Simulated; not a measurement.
# H3ClO (P1): convergence with smearing width

Aim: find how far smearing width must go before the results for H3ClO settle, at PBEsol. This setting moves, with any that are tied to it; all else stays.

Everything below comes from runs of the program. Logs are shortened: lines on timing, memory, paths and dates and some standing lists are left out, and cuts for length are marked.

## Step 1: The cell of the first run

The typed cell holds 5 atoms: a = 4.445 Å, b = 4.445 Å, c = 4.445 Å, α = 65.09°, β = 65.09°, γ = 65.09°.

The cell comes from a database or a generator and needn't be the stable form of this composition.

The cell isn't the ideal one: atoms moved at random, drawn with an rms of 0.05 Å.

## Step 2: With smearing width 0.3 eV

File input.yaml:

```yaml
crystal:
  lattice:
    - [2.3909349227, 1.3804069212, 3.4831942369]
    - [-2.3909349227, 1.3804069212, 3.4831942369]
    - [0.0, -2.7608138425, 3.4831942369]
  atoms:
    - { symbol: Cl, position: [0.015606, 0.023427, 0.008823] }
    - { symbol: O, position: [0.453673, 0.431094, 0.45259] }
    - { symbol: H, position: [0.307464, 0.296449, 0.63986] }
    - { symbol: H, position: [0.30389, 0.650226, 0.297778] }
    - { symbol: H, position: [0.650182, 0.300772, 0.304651] }
hamiltonian:
  xc: pbesol
  pseudopotentials: { kind: paw }
kpoints:
  mp_grid: { grid: [5, 5, 5] }
scf:
  occupations: { method: gaussian, width: 0.3 }
output:
  forces: true
  stress: true
  eigenvalues: true
```

Potentials or basis: built-in PAW.

On the command line:

```bash
dft run input.yaml --threads 2 --pin off --max-ram 5632MiB --backend cpu --events-out ev --progress --plain --runs-dir out
```

Run time: 3.1 s. Hardware: 2 threads of Arm Neoverse V1, shared host; peak memory 0.35 GiB.

What came out:

| Quantity | Value |
| --- | --- |
| Free energy | -1670.5509 eV |
| Pressure | 2.2 GPa |
| Largest force | 3.773 eV/Å |
| Band gap on the k mesh | 5.38 eV, direct |

## Step 3: With smearing width 0.2 eV

input.yaml: that of step 2 with these lines changed.

```diff
@@ -17,3 +17,3 @@
 scf:
-  occupations: { method: gaussian, width: 0.3 }
+  occupations: { method: gaussian, width: 0.2 }
 output:
```

Potentials or basis: built-in PAW.

On the command line:

```bash
dft run input.yaml --threads 2 --pin off --max-ram 5632MiB --backend cpu --events-out ev --progress --plain --runs-dir out
```

Run time: 3.1 s. Hardware: 2 threads of Arm Neoverse V1, shared host; peak memory 0.35 GiB.

Results:

* Free energy: -1670.5509 eV
* Pressure: 2.2 GPa
* Largest force: 3.773 eV/Å
* Band gap on the k mesh: 5.38 eV, direct

## Step 4: With smearing width 0.15 eV

input.yaml: that of step 3 with these lines changed.

```diff
@@ -17,3 +17,3 @@
 scf:
-  occupations: { method: gaussian, width: 0.2 }
+  occupations: { method: gaussian, width: 0.15 }
 output:
```

On the command line:

```bash
dft run input.yaml --threads 2 --pin off --max-ram 5632MiB --backend cpu --events-out ev --progress --plain --runs-dir out
```

Run time: 3.1 s. Hardware: 2 threads of Arm Neoverse V1, shared host; peak memory 0.35 GiB.

What came out:

| Quantity | Value |
| --- | --- |
| Free energy | -1670.5509 eV |
| Pressure | 2.2 GPa |
| Largest force | 3.773 eV/Å |
| Band gap on the k mesh | 5.38 eV, direct |

## Step 5: With smearing width 0.1 eV

input.yaml: that of step 4 with these lines changed.

```diff
@@ -17,3 +17,3 @@
 scf:
-  occupations: { method: gaussian, width: 0.15 }
+  occupations: { method: gaussian, width: 0.1 }
 output:
```

On the command line:

```bash
dft run input.yaml --threads 2 --pin off --max-ram 5632MiB --backend cpu --events-out ev --progress --plain --runs-dir out
```

It took 2.9 s on 2 threads of Arm Neoverse V1, shared host; peak memory 0.35 GiB.

What came out:

| Quantity | Value |
| --- | --- |
| Free energy | -1670.5509 eV |
| Pressure | 2.2 GPa |
| Largest force | 3.773 eV/Å |
| Band gap on the k mesh | 5.38 eV, direct |

## Step 6: With smearing width 0.05 eV

input.yaml: that of step 5 with these lines changed.

```diff
@@ -17,3 +17,3 @@
 scf:
-  occupations: { method: gaussian, width: 0.1 }
+  occupations: { method: gaussian, width: 0.05 }
 output:
```

Potentials or basis: built-in PAW.

On the command line:

```bash
dft run input.yaml --threads 2 --pin off --max-ram 5632MiB --backend cpu --events-out ev --progress --plain --runs-dir out
```

It took 2.9 s on 2 threads of Arm Neoverse V1, shared host; peak memory 0.35 GiB.

The run converged. Its results:

| Quantity | Value |
| --- | --- |
| Free energy | -1670.5509 eV |
| Pressure | 2.2 GPa |
| Largest force | 3.773 eV/Å |
| Band gap on the k mesh | 5.38 eV, direct |

## Step 7: With smearing width 0.025 eV

input.yaml: that of step 6 with these lines changed.

```diff
@@ -17,3 +17,3 @@
 scf:
-  occupations: { method: gaussian, width: 0.05 }
+  occupations: { method: gaussian, width: 0.025 }
 output:
```

On the command line:

```bash
dft run input.yaml --threads 2 --pin off --max-ram 5632MiB --backend cpu --events-out ev --progress --plain --runs-dir out
```

It took 3 s on 2 threads of Arm Neoverse V1, shared host; peak memory 0.35 GiB.

It converged, with:

| Property | Result |
| --- | --- |
| Free energy | -1670.5509 eV |
| Pressure | 2.2 GPa |
| Largest force | 3.773 eV/Å |
| Band gap on the k mesh | 5.38 eV, direct |

## Step 8: With smearing width 0.01 eV

input.yaml: that of step 7 with these lines changed.

```diff
@@ -17,3 +17,3 @@
 scf:
-  occupations: { method: gaussian, width: 0.025 }
+  occupations: { method: gaussian, width: 0.01 }
 output:
```

On the command line:

```bash
dft run input.yaml --threads 2 --pin off --max-ram 5632MiB --backend cpu --events-out ev --progress --plain --runs-dir out
```

Wall time 3 s (2 threads of Arm Neoverse V1, shared host); peak memory 0.35 GiB.

The run converged. Its results:

- Free energy: -1670.5509 eV
- Pressure: 2.2 GPa
- Largest force: 3.773 eV/Å
- Band gap on the k mesh: 5.38 eV, direct

## Step 9: With smearing width 0.005 eV

input.yaml: that of step 8 with these lines changed.

```diff
@@ -17,3 +17,3 @@
 scf:
-  occupations: { method: gaussian, width: 0.01 }
+  occupations: { method: gaussian, width: 0.005 }
 output:
```

Potentials or basis: built-in PAW.

On the command line:

```bash
dft run input.yaml --threads 2 --pin off --max-ram 5632MiB --backend cpu --events-out ev --progress --plain --runs-dir out
```

Standard output:

```text
Warning: RAYON_NUM_THREADS=2 ignored (pool sized by the plan → 2); use --threads N
Engine: dft, aarch64-unknown-linux-gnu
Pseudopotentials: kind: paw
Pseudopotential: Cl, paw, valence charge 7, recommended cutoff 420 eV (normal), Cl.paw
Pseudopotential: O, paw, valence charge 6, recommended cutoff 420 eV (normal), O.paw
Pseudopotential: H, paw, valence charge 1, recommended cutoff 420 eV (normal), H.paw
Functional definition: PBEsol
  exchange = pbesol_x
  correlation = pbesol_c
Crystal: 5 atoms, lattice volume = 68.977 Å³
Basis set: ecut = 420 eV, 1355 PW (Γ), exchange–correlation on 60×60×60 points (8 copies of the dense FFT grid, shifted against one another)
Bands: 13, of which v1, the nominal top of the filled ones, is band 8 counted from 1 (7 counted from 0)
Symmetry: 1 space group operations
Space group: P1 (ITA 1), of the structure as read, at distance tolerance 4.1e-5 Å
k-points: 63 of 125 (time reversal used)
Non-local potential: Cl, projectors of the file, l = 0: 2, l = 1: 2, l = 2: 2
Non-local potential: O, projectors of the file, l = 0: 2, l = 1: 2, l = 2: 1
Non-local potential: H, projectors of the file, l = 0: 2, l = 1: 1
PAW form: soft (Blöchl's): semilocal exchange-correlation on the pseudo side does not see the compensation charge
PAW frozen core: Cl, regenerated for the run's functional, and the local potential with it (the file was generated under x = pbe(κ = 0.804, μ = 0.2195149727645171), c = pbe(β = 0.06672455060314922))
PAW frozen core: O, regenerated for the run's functional, and the local potential with it (the file was generated under x = pbe(κ = 0.804, μ = 0.2195149727645171), c = pbe(β = 0.06672455060314922))
PAW one-centre angular grid: Cl, 110 points (default); XC on 64 Gauss nodes
PAW one-centre angular grid: O, 110 points (default); XC on 64 Gauss nodes
PAW one-centre angular grid: H, 110 points (default); XC on 64 Gauss nodes
Initial density: superposition of atomic densities (neutral atoms: chi_scale 0, normalization atom), corrected by the library's trained network
Initial wavefunctions: pseudopotential atomic-orbital guess
Functional: x = pbesol(κ = 0.804, μ = 0.12345679012345678), c = pbesol(β = 0.046)
SCF iter   1: F=—  HF=-1670.561531 eV  |F-HF|=—  |Δ(HF+E_count)|=         —  Δρ=6.67e-3  dr2=3.31e-2  ethr=1.77e-3  ⟨swp⟩=6.2  Hψ=5653  notcnv=0
preconditioner: auto → none  [insulator: Δε(μ)=5.480 eV  Ē_g=14.254 eV  σ=0.005 eV  W_gap=1.00  n_scr=14 (ndim 8)  ℏωp=16.7 eV  f_vac=0.205  D(μ)=0.00/eV (n_scr^D=0)  ε∞_Penn≈2.4]
SCF iter   2: F=—  HF=-1670.552564 eV  |F-HF|=—  |Δ(HF+E_count)|=   8.97e-3  Δρ=4.56e-3  dr2=8.49e-3  ethr=2.07e-4  ⟨swp⟩=3.0  Hψ=2090  notcnv=0  defer=63
SCF iter   3: F=—  HF=-1670.550657 eV  |F-HF|=—  |Δ(HF+E_count)|=   1.91e-3  Δρ=1.31e-3  dr2=6.09e-4  ethr=5.30e-5  ⟨swp⟩=2.0  Hψ=1388  notcnv=0
automatic band count: iteration 3 solves 12 bands in place of 13: the levels show a gap, and the empty bands left out lie too high to hold charge; the band table lists the bands solved (type scf.n_extra_bands for more)
SCF iter   4: F=—  HF=-1670.550853 eV  |F-HF|=—  |Δ(HF+E_count)|=   1.95e-4  Δρ=1.85e-4  dr2=1.50e-5  ethr=3.81e-6  ⟨swp⟩=2.3  Hψ=1512  notcnv=0
SCF iter   5: F=—  HF=-1670.550868 eV  |F-HF|=—  |Δ(HF+E_count)|=   1.48e-5  Δρ=4.41e-5  dr2=7.18e-7  ethr=9.37e-8  ⟨swp⟩=2.2  Hψ=1291  notcnv=0
SCF iter   6: F=-1670.550869 eV  HF=-1670.550869 eV  |F-HF|=7.91e-9  |Δ(HF+E_count)|=   1.77e-6  Δρ=1.19e-5  dr2=7.57e-8  ethr=6.25e-10  ⟨swp⟩=7.4  Hψ=4135  notcnv=0
SCF 1 converged in 6 iterations: F = -1670.550869 eV  dr2 = 7.57e-8
SCF converged after 6 iterations
Free energy (F): -1670.550869 eV
Harris-Foulkes:  -1670.550869 eV  (|F-HF|=7.91e-9)
Internal energy: -1670.550869 eV  (E = F + TS)
E sigma→0 (E₀):  -1670.550869 eV
Fermi energy:    0.811032 eV
--- Per-component energies (eV) ---
  E_band       = -137.452184
  E_kinetic    = 376.337999
  E_local      = -978.352411  (includes V_loc(G=0)·N_el)
  E_nonlocal   = 82.803116
  E_hartree    = 332.464306
  E_xc         = -203.438169
  E_vxc        = -246.760291  (∫ρ·V_xc dr)
  E_paw        = -796.962102  (= ΣΔE_a)
  E_vpaw       = -36.401723  (= ΣTr[D̂ρ^β])
  E_aug_tail   = -0.000564  (compensation charges beyond the density's cutoff)
  E_ewald      = -483.516764
  E_core_change = 0.113720  (= ΣΔE_core)
  E_smearing   = -0.000000  (= −TS)
  E_closure    = 0.000000  (closes the sum)
  Σ components = -1670.550869   (vs F -1670.550869, Δ=0.00e0)
--- Forces (eV/Å), atoms counted from 1 ---
  atom   1  Cl     0.39826172    -0.29369944     0.09622277
  atom   2  O     -2.79082792     2.07885704     1.45669566
  atom   3  H      0.07555827    -2.34538175    -0.91804031
  atom   4  H      0.54593481    -0.36183794     0.10854080
  atom   5  H      1.77105227     0.92207995    -0.74350344
  max |Σ_I F_I| component: 8.45e-5 eV/Å
--- Stress (GPa, compression-positive) ---
        0.321645       3.966806      -2.507873
        3.966806       5.757491       2.075050
       -2.507871       2.075049       0.659582
  P = ⅓ Tr σ = 2.2462 GPa (22.462 kbar)
--- Band table (eV; the first three rows and the last of 63) ---
  k-point 0: bands = ["-22.7907", "-14.0946", "-10.3744", "-9.5006", "-4.8541", "-2.2939", "-2.2041", "-1.8772", "3.4993", "8.0355", "8.1151", "8.4088"]
  k-point 1: bands = ["-22.7804", "-14.1846", "-10.2488", "-9.4773", "-4.9061", "-2.5330", "-2.2554", "-1.8844", "4.2493", "7.5918", "7.9076", "8.7017"]
  k-point 2: bands = ["-22.7637", "-14.3202", "-10.0752", "-9.4110", "-5.0053", "-2.9395", "-2.2462", "-1.8783", "5.6255", "7.1707", "7.9891", "8.4470"]
  k-point 62: bands = ["-22.7603", "-14.2888", "-10.1312", "-9.4139", "-5.1005", "-2.8218", "-2.2982", "-2.0135", "6.2991", "7.0878", "7.4940", "8.6264"]
```

It took 3 s on 2 threads of Arm Neoverse V1, shared host; peak memory 0.35 GiB.

Results:

```
Free energy            : -1670.5509 eV
Pressure               : 2.2 GPa
Largest force          : 3.773 eV/Å
Band gap on the k mesh : 5.38 eV, direct
```

## Step 10: Summary

```tsv
smearing width	energy less the tightest run, at zero smearing (meV/atom)	SCF cycles	CPU time (s)	peak memory (GiB)
0.3 eV	0.00	6	5.9	0.35
0.2 eV	0.00	6	6	0.35
0.15 eV	0.00	6	6.1	0.35
0.1 eV	0.00	6	5.6	0.35
0.05 eV	0.00	6	5.7	0.35
0.025 eV	0.00	6	5.9	0.35
0.01 eV	0.00	6	5.8	0.35
0.005 eV	0.00	6	5.9	0.35
```

Against the tightest run, the energy stays within 1 meV/atom from 0.3 eV on. The tightest run that finished is the yardstick and may itself not be fully converged.

Caveats: odd divisions of the mesh miss points on the zone boundary, where band edges often lie, so the gap on the mesh can be too wide; the PAW data sets come from PBE, with cores solved anew for the run's functional, which leaves a small shift of forces and pressure.
